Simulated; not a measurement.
# HgSe: a relaxation

The task is a relaxation on HgSe. The structure is shown as the input types it.

Program: an electronic-structure code. Level of theory: DFT, r2SCAN, PAW with the program's default frozen-core files, scalar-relativistic; relaxation of cell and atoms. These are calculated values, not measurements.

## 1. Starting point

It takes space group F-43m (No. 216, cubic). The conventional cell has a = 6.078 Å, b = 6.078 Å, c = 6.078 Å, α = 90.00°, β = 90.00°, γ = 90.00°. Hg (site symmetry -43m) has 4 Se at 2.63 Å as nearest neighbours. Around Se (site symmetry -43m) lie 4 Hg at 2.63 Å.

As a file:

```
CELL_PARAMETERS angstrom
0.00000 3.03900 3.03900
3.03900 0.00000 3.03900
3.03900 3.03900 0.00000
ATOMIC_POSITIONS crystal
Hg 0.00000 0.00000 0.00000
Se 0.75000 0.75000 0.75000
```

## 2. The run

input.yaml

```yaml
crystal:
  lattice:
    - [0.0, 3.039, 3.039]
    - [3.039, 0.0, 3.039]
    - [3.039, 3.039, 0.0]
  atoms:
    - { symbol: Hg, position: [0.0, 0.0, 0.0] }
    - { symbol: Se, position: [0.75, 0.75, 0.75] }
kpoints:
  mp_grid: { grid: [10, 10, 10] }
scf:
  occupations: { method: fermi_dirac, width: 0.05 }
  convergence: { dr2_threshold: 1.0e-20 }
  max_iter: 100
hamiltonian:
  xc: r2scan
  pseudopotentials: { kind: paw }
relax:
  f_tol: 0.002
  max_steps: 80
  cell: {}
output:
  forces: true
  stress: true
```

Run with:

```bash
dft run input.yaml --threads 1 --pin off --max-ram 3072MiB --backend cpu --events-out ev --progress --plain --runs-dir out
```

**Question.** How will this run end, and is anything wrong with its input?

This run ends as converged. That alone doesn't make the input a sound one.

The suspect setting: scf.convergence.dr2_threshold is 1.0e-20. What could go wrong: threshold needlessly tight. Once met, so tight a threshold does no harm; it costs cycles.

The test: delete scf.convergence.dr2_threshold (the default then holds).

Time and hardware: of two timed runs behind this (inputs of 2 atoms), the shorter took 45 s of wall time and the longer 67 s, on one thread of Intel Xeon 6975P-C (Granite Rapids). Among them: r2SCAN relaxation, 45 s. The hosts were shared, so the times are rough. The program was a development build.
